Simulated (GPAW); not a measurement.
The system is C.

```
C
1.0
     2.52210    0.00000    0.00000
    -1.26105    2.18420    0.00000
     0.00000    0.00000    8.23710
C
8
Cartesian
  1.2611 0.7281 6.9501
  0.0000 1.4561 2.8315
  1.2611 0.7281 5.4056
  0.0000 1.4561 1.2870
  0.0000 0.0000 7.4649
  0.0000 0.0000 3.3463
  0.0000 0.0000 4.8908
  0.0000 0.0000 0.7722
```

This is a hexagonal form of diamond, not graphite.

| Property | Result |
| --- | --- |
| Program | GPAW 26.7.0 |
| Task | relaxation of cell and atoms |
| Functional | SCAN |
| Potentials or basis | GPAW PAW data sets (gpaw-data 1.2.1) |
| Cutoff | 800 eV |
| Basis | pw |
| k mesh | 7 × 7 × 2 |
| Occupations | fermi-dirac, width 0.05 eV |
| Spin | no spin polarisation |

At the start: pressure -5.5 GPa; volume 5.67 Å³/atom.

Question: Where does the relaxation end?

Answer: Over 7 steps the energy falls by 3.5 meV/atom and the volume is 5.60 Å³/atom (-1.3 %); space group P6_3/mmc (No. 194, to 0.05 Å).

The path:
```csv
step,energy change (eV),largest force (eV/Å),pressure (GPa),volume (Å³)
1,0.0000,0.3516,-5.50,45.38
2,-0.0119,0.1043,-5.08,45.33
3,-0.0169,0.0734,-4.24,45.25
4,-0.0206,0.1380,-3.18,45.14
5,-0.0261,0.1555,-0.93,44.91
6,-0.0275,0.0738,0.11,44.81
7,-0.0278,0.0101,0.20,44.80
```

Final structure:
```
C
1.0
     2.50308    0.00000    0.00000
    -1.25154    2.16773    0.00000
     0.00000    0.00000    8.25620
C
8
Cartesian
  1.2515 0.7226 6.9728
  0.0000 1.4452 2.8447
  1.2515 0.7226 5.4115
  0.0000 1.4452 1.2834
  0.0000 0.0000 7.4892
  0.0000 0.0000 3.3611
  0.0000 0.0000 4.8951
  0.0000 0.0000 0.7670
```

Caveat: the k mesh is coarse; the real-space grid changes only in steps as the cell moves; the PAW data sets were made with another functional, which shifts forces and pressure a little.

The SCAN cell relaxation behind this (8 atoms in its input) needed 13 min on one thread of Arm Neoverse V1. The host was shared, so the time is rough.
